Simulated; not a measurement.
# LuAl2Ge2

Method: PBE with spin–orbit coupling; two-component spinors; PAW, 420 eV, Γ-centred 8×8×6 mesh, 0.05 eV Gaussian smearing. The datasets are the program's generated set soft_2.

```yaml
crystal:
  lattice:
    - [4.27932, 0.00000, 0.00000]
    - [-2.13966, 3.70600, 0.00000]
    - [0.00000, 0.00000, 6.43512]
  atoms:
    - { symbol: Lu, position: [0.00000, 0.00000, 0.00000] }
    - { symbol: Al, position: [0.33333, 0.66667, 0.65068] }
    - { symbol: Al, position: [0.66667, 0.33333, 0.34932] }
    - { symbol: Ge, position: [0.33333, 0.66667, 0.25126] }
    - { symbol: Ge, position: [0.66667, 0.33333, 0.74874] }
```

The chain of runs began from a cell as deposited in COD, expanded in volume.

Path: Γ–M–K–Γ–A–L–H–A | L–M | H–K, with Γ = (0.000, 0.000, 0.000), M = (0.500, 0.000, 0.000), K = (0.333, 0.333, 0.000), A = (0.000, 0.000, 0.500), L = (0.500, 0.000, 0.500), H = (0.333, 0.333, 0.500) in reciprocal vectors of the calculation's cell.

Is it a metal or an insulator, and if it has a gap, where are the band edges on this path?

A metal: bands cross the Fermi level.

Bands as a text map, energy in eV from the Fermi level (dashes), each leg drawn with the same width:
```
  4.86 |*       *  *   *   *** *    ********       *  *  
  4.57 |   ******    *       ***                 ** ***  
  4.29 |  **   *    *   * *  *       *   **              
  4.00 |    ***      *   * ***         ** **     ** **   
  3.71 |  ***              *   *    **** *      *  **    
  3.43 |   * ***     *    *  ** *    ** * *   ** *****   
  3.14 |  ****  *  **     ***    ****      *** ****   ** 
  2.86 | *   **********  * **** *****  *** ********  * **
  2.57 | ****    * * **   *   **  * ** ****   **      ** 
  2.29 |  * ** **** * * * *   ****   * **   *** ***    **
  2.00 |**   **    * * * *   *  *  *  *  **       ***  * 
  1.71 |*****    *  * ***     **    *        * * *   **  
  1.43 | ***   *   ****      *   **     * * *        *   
  1.14 | **     *     *         ** **   *** *** *   * *  
  0.86 |**       * * * ****  **    * ***       *   **  * 
  0.57 |*       * * * *******        * ** **  *         *
  0.29 | *           ** *  **  ** * *    * * *           
  0.00 |---------------------*---*-*------*-*------------
 -0.29 |* *    *      ***     **                         
 -0.57 |**             ******   * *        *             
 -0.86 | ***          *  *       *          ***          
 -1.14 |*     *      * ****      **         ** *         
 -1.43 | ** **             *    *  **           ***      
 -1.71 |   *         **   * ****     * **  *  *          
 -2.00 |   *        *      **  ***   **  *******   **    
 -2.29 |    ***     *     ** **   ***  * **    ****  *   
 -2.57 |**  *  *** *   ***    ***       **           *   
 -2.86 |  *       ** **          **     **  *** *     ***
        Γ    M    K    Γ    A    L    H    AL     MH    K
```

With 59 valence electrons in the calculation's cell and no magnetic order, the Kramers pairs of bands, two electrons each, can't all be full or empty: band theory demands a metal. (Only strong correlation, outside this picture, could make a Mott insulator of it.)

Time and hardware: the run behind this (5 atoms in its input, 2 SCF iterations) took 82 s of wall time on 4 threads of Intel Xeon 6975P-C (Granite Rapids), with a peak memory of 2.2 GiB. The command was `dft run input.yaml --threads 4 --pin off --max-ram 8192MiB --backend cpu --events-out ev --progress --plain --runs-dir out`. The host was shared, so the time is rough. The program was a development build.
